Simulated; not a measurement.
Computed with an electronic-structure code, not measured. Plane-wave DFT: an element X is put into a periodic supercell of the crystal below and the atoms relax. X is one of the candidates, and is told by the neutral defect's formation energy over the elements (uncorrected), its moments where the run had spin, and its relaxed neighbours, eight at most.

```
cell
1.0
     4.7684    0.0000    0.0000
     0.0000    4.7684    0.0000
     0.0000    0.0000    3.2124
Sn O
2 4
Direct
  0.5000 0.5000 0.5000
  0.0000 0.0000 0.0000
  0.1937 0.8063 0.5000
  0.8063 0.1937 0.5000
  0.3063 0.3063 0.0000
  0.6937 0.6937 0.0000
```

| quantity | value |
| --- | --- |
| host atoms in supercell | 24 |
| functional | PBEsol |
| wave cutoff | 420 eV |
| k mesh | 3, 3, 3 |
| k shift | 0, 0, 0 mesh steps |
| gaussian smearing | 0.02 eV |
| start displacement | 0 angstrom |
| electrons started on | no chosen atoms |
| candidate elements | Mg, P, S, Sr, Zr, Bi |
| found formation energy | -4.898 eV |
| found largest move from host sites | 0.021 angstrom |

```json
{"supercell vector": "A", "supercell times a (host cell vectors)": "-1", "supercell times b (host cell vectors)": "1", "supercell times c (host cell vectors)": "0"}
{"supercell vector": "B", "supercell times a (host cell vectors)": "-1", "supercell times b (host cell vectors)": "-1", "supercell times c (host cell vectors)": "0"}
{"supercell vector": "C", "supercell times a (host cell vectors)": "1", "supercell times b (host cell vectors)": "0", "supercell times c (host cell vectors)": "2"}
```

```json
{"change element": "X", "change kind": "on Sn", "change place a (host cell vectors)": "-0.5", "change place b (host cell vectors)": "0.5", "change place c (host cell vectors)": "0.5"}
```

```
found neighbour element  found neighbour distance (angstrom)
                      O                                2.072
                      O                                2.072
                      O                                2.091
                      O                                2.091
                      O                                2.091
                      O                                2.091
```

Problem. Which element is X?

Solution. Zr.

Caveats: the atoms kept the symmetry of the start, so a distorted state could lie lower; the supercell is small.

Time and hardware: 4 timed runs behind this (inputs of 6 to 24 atoms) needed 1.8 to 9.1 s of wall time each, on 8 threads of Arm Neoverse V2. Of these: PBEsol single point (24 atoms), 1.8 s; PBEsol cell relaxation (6 atoms), 4.1 s; PBEsol relaxation (24 atoms), 9.1 s. Launch command: `dft run input.yaml --threads 8 --pin off --max-ram 16384MiB --backend cpu --events-out ev --progress --plain --runs-dir out`. This isn't a like-for-like benchmark. The machines were shared with other jobs. The program was a development build.
